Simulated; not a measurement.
Smearing, entropy and the zero-width energy in MgRh

Theory: DFT PBE, scalar-relativistic, plane waves, PAW.

```
Mg Rh
1.0
     3.09920    0.00000    0.00000
     0.00000    3.09920    0.00000
     0.00000    0.00000    3.09920
Mg Rh
1 1
Direct
  0.00000 0.00000 0.00000
  0.50000 0.50000 0.50000
```

- plane-wave cutoff: 420 eV
- Γ-centred k-mesh: 14×14×14
- spin treatment: unpolarised

The same metal under several smearings of width σ, on one mesh. F is the free energy, TS the smearing's entropy term for the cell of 2 atoms, and E = F + TS. Gaussian occupations are ½ erfc[(ε − μ)/σ], and N counts both spins.

```csv
rule,σ (eV),F − F(narrowest) (meV/atom),TS (meV/cell)
Fermi–Dirac,0.01,-0.150,0.598
Fermi–Dirac,0.02,-0.512,1.718
Fermi–Dirac,0.1,-10.635,43.415
Fermi–Dirac,0.3,-100.972,402.647
Fermi–Dirac,0.5,-275.084,1068.978
Gaussian,0.01,0.000,0.143
Gaussian,0.05,-0.502,1.607
Gaussian,0.1,-1.623,6.020
Gaussian,0.3,-14.173,58.270
Gaussian,0.5,-40.728,167.616
```

Q: For a density of states N (both spins) that is flat over the smeared range, TS = Nσ²/2 (Gaussian) and (π²/3)Nσ² (Fermi–Dirac). What N does each run give?

A:
| rule | σ (eV) | N (states/eV a cell) |
| --- | --- | --- |
| Fermi–Dirac | 0.01 | 1.82 |
| Fermi–Dirac | 0.02 | 1.31 |
| Fermi–Dirac | 0.1 | 1.32 |
| Fermi–Dirac | 0.3 | 1.36 |
| Fermi–Dirac | 0.5 | 1.30 |
| Gaussian | 0.01 | 2.87 |
| Gaussian | 0.05 | 1.29 |
| Gaussian | 0.1 | 1.20 |
| Gaussian | 0.3 | 1.29 |
| Gaussian | 0.5 | 1.34 |

Equal entropy needs σ_Gauss = π√(2/3) σ_FD = 2.57 σ_FD, so a Fermi–Dirac width acts like a Gaussian one 2.57 times as large. At moderate widths N lies between 1.20 and 1.32, nearly constant, so the density of states is smooth near the Fermi level and the mesh resolves it. At the narrowest widths only the few mesh levels within σ of μ count, so N can scatter there.

Q: To second order F = E0 − TS/2 and E = E0 + TS/2. How well does E0 = (E + F)/2 undo the smearing?

A:
```tsv
rule	σ (eV)	F − E0(narrowest) (meV/atom)	(E + F)/2 − E0(narrowest) (meV/atom)
Fermi–Dirac	0.01	-0.19	-0.04
Fermi–Dirac	0.02	-0.55	-0.12
Fermi–Dirac	0.1	-10.67	0.18
Fermi–Dirac	0.3	-101.01	-0.35
Fermi–Dirac	0.5	-275.12	-7.88
Gaussian	0.01	-0.04	0.00
Gaussian	0.05	-0.54	-0.14
Gaussian	0.1	-1.66	-0.15
Gaussian	0.3	-14.21	0.36
Gaussian	0.5	-40.76	1.14
```

At Gaussian 0.3 eV the free energy is off by -14.21 meV/atom and the mean by 0.36. What remains is of order σ⁴ plus the mesh error of the narrowest run, which is no exact reference. Forces and stress are derivatives of F, not of E0, so they keep the σ² error.

3 further runs of this set aren't shown.

Cost: 10 timed runs behind this (PBE single point; inputs of 2 atoms) needed 2 to 3.3 s of wall time each (median 2.8 s), on 2 threads (processor not recorded). The program was a development build.
